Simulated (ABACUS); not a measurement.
Rh:

```xyz
1
Lattice="0.0000 1.8979 1.8979 1.8979 0.0000 1.8979 1.8979 1.8979 0.0000" Properties=species:S:1:pos:R:3 pbc="T T T"
Rh    0.0000    0.0000    0.0000
```

Base run:

| Property | Result |
| --- | --- |
| Program | ABACUS 3.10.1 |
| Functional | TASK |
| Potentials or basis | SG15 ONCV 1.2 PBE |
| Cutoff | 1401 eV |
| Density cutoff | 5606 eV |
| Basis | plane waves |
| k mesh | 8 × 8 × 8 |
| Occupations | fermi-dirac, width 0.05 eV |
| Spin | no spin polarisation |

Its results: band gap on the k mesh none (metal or under the smearing width); pressure 551.8 GPa.

Task: The run is repeated on the same cell with these changes: functional from TASK to SCAN. What comes out?

Result: Band gap on the k mesh none (metal or under the smearing width); pressure -2.9 GPa.

Caveats: the potentials were made for another functional, which shifts forces and pressure; the pressure on the cell as given is tens of GPa (some runs).

Wall times: TASK band structure, 29 s on 4 MPI ranks of Intel Xeon Platinum 8175M (Skylake/Cascade Lake); SCAN band structure, 33 s on 4 MPI ranks of Intel Xeon Platinum 8259CL (Skylake/Cascade Lake). Each time covers all that its run computed. The hosts were shared with other jobs.
